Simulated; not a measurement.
Debugging a test of the smearing width of TaN, space group P-6m2 (unnamed code through its Python package).

Script `run_smear.py`:
```python
# -*- coding: utf-8 -*-
"""How the energy of TaN depends on the smearing."""

import logging
import sys

import dft as az
import pandas as pd

logging.basicConfig(stream=sys.stdout, format="%(name)s: %(message)s")
log = logging.getLogger("calc")
log.setLevel(logging.INFO)


def main():
    xtal = (
        az.Lattice.from_parameters(2.938, 2.938, 2.883, alpha=90.0, beta=90.0, gamma=120.0)
        .atom("Ta", (1 / 3, 2 / 3, 0.5))
        .atom("N", (0.0, 0.0, 0.0))
    )

    setup = (
        xtal.calculation()
        .functional(az.Functional.LDA)
        .basis(550)  # cutoff of the orbital basis
        .kpoints(11, 11, 10)  # sampling of the Brillouin zone
        .scf(tolerance=1e-09, max_iterations=50)
        .spin("collinear", total=6, lock="hard")  # spin-polarised run
        .forces()
        .stress()  # positive in compression
    )

    rows = []
    for value in [0.25, 0.15, 0.1, 0.05, 0.025]:
        report = setup.occupations("fermi_dirac", width=value).run().report
        rows.append((value, report["free_energy_ev"] / len(report["lattice"]["sites"]), report["n_iterations"], sum(report["stress_gpa"][i][i] for i in range(3)) / 3, max(abs(f) for row in report["forces_ev_ang"] for f in row), report["n_kpoints"]))

    table = pd.DataFrame(rows, columns=["width (eV)", "F/atom (eV)", "iterations", "P (GPa)", "max component (eV/A)", "k-points"])
    print(table.round(5).to_string(index=False))

    # the last row is the reference
    for row in rows[:-1]:
        shift = 1000 * (row[1] - rows[-1][1])
        log.info(f"{row[0]}: {shift:+.2f} meV/atom" + ("  (within 1 meV)" if abs(shift) < 1 else ""))


if __name__ == "__main__":
    main()
```

```console
$ python run_smear.py
DeckWarning: output.stress: scf.convergence.dr2_threshold = 1e-9 eV is looser than the 2e-10 eV advised for a printed stress (1e-10 eV for each atom of the cell: 2). What an SCF threshold leaves in a stress goes as its square root, and in the free energy as the threshold itself, and one threshold admits the most on a [...]
 width (eV)  F/atom (eV)  iterations   P (GPa)  max component (eV/A)  k-points
      0.250  -5020.13315          10 149.34636                   0.0        96
      0.150  -5020.08948          10 148.67153                   0.0        96
      0.100  -5020.07618          10 148.45323                   0.0        96
      0.050  -5020.06828          10 148.32458                   0.0        96
      0.025  -5020.06633          10 148.32353                   0.0        96
calc: 0.25: -66.82 meV/atom
calc: 0.15: -23.15 meV/atom
calc: 0.1: -9.86 meV/atom
calc: 0.05: -1.95 meV/atom
```
(Warnings from the package without file and line, shortened.)

The script ran to its end, but the result can't be trusted. Why?

The fault: an unphysical total moment is held. The change:

```diff
--- before
+++ after
@@ -27,3 +27,2 @@
         .scf(tolerance=1e-09, max_iterations=50)
-        .spin("collinear", total=6, lock="hard")  # spin-polarised run
         .forces()
```

With that change:

```console
$ python run_smear.py
DeckWarning: output.stress: scf.convergence.dr2_threshold = 1e-9 eV is looser than the 2e-10 eV advised for a printed stress (1e-10 eV for each atom of the cell: 2). What an SCF threshold leaves in a [...]
 width (eV)  F/atom (eV)  iterations   P (GPa)  max component (eV/A)  k-points
      0.250  -5029.63632           7 -11.47604                   0.0        96
      0.150  -5029.63026           7 -11.55016                   0.0        96
      0.100  -5029.62907           7 -11.54702                   0.0        96
      0.050  -5029.62863           6 -11.54771                   0.0        96
      0.025  -5029.62856           6 -11.54930                   0.0        96
calc: 0.25: -7.76 meV/atom
calc: 0.15: -1.70 meV/atom
calc: 0.1: -0.51 meV/atom  (within 1 meV)
calc: 0.05: -0.07 meV/atom  (within 1 meV)
```
(Warnings from the package without file and line, shortened.)

Notes:
- Spin is left out of this run.
- For a metal this k-point mesh is coarse: on a finer one energies can move by several to tens of meV an atom and pressures by half a GPa or more, differences at one mesh by less.
- A Fermi-Dirac width this large means warm electrons, whose thermal share enters the free energy.
- Forces vanish by symmetry here and test nothing.
- The narrowest width needs the finest mesh, so the last row is no converged reference.
- Pressure is positive in compression.
- Spin-orbit coupling, which matters for elements this heavy, is left out.
- At these settings the cell as given stands under about -11 GPa, so it isn't at this functional's equilibrium volume.
- The starting cell is as deposited in a crystallographic database; the results hold for this polymorph, which needn't be the stable one.
- Hardware and time: 19 s on 1 thread of Arm Neoverse V1, on a shared host, peak memory 0.45 GiB.
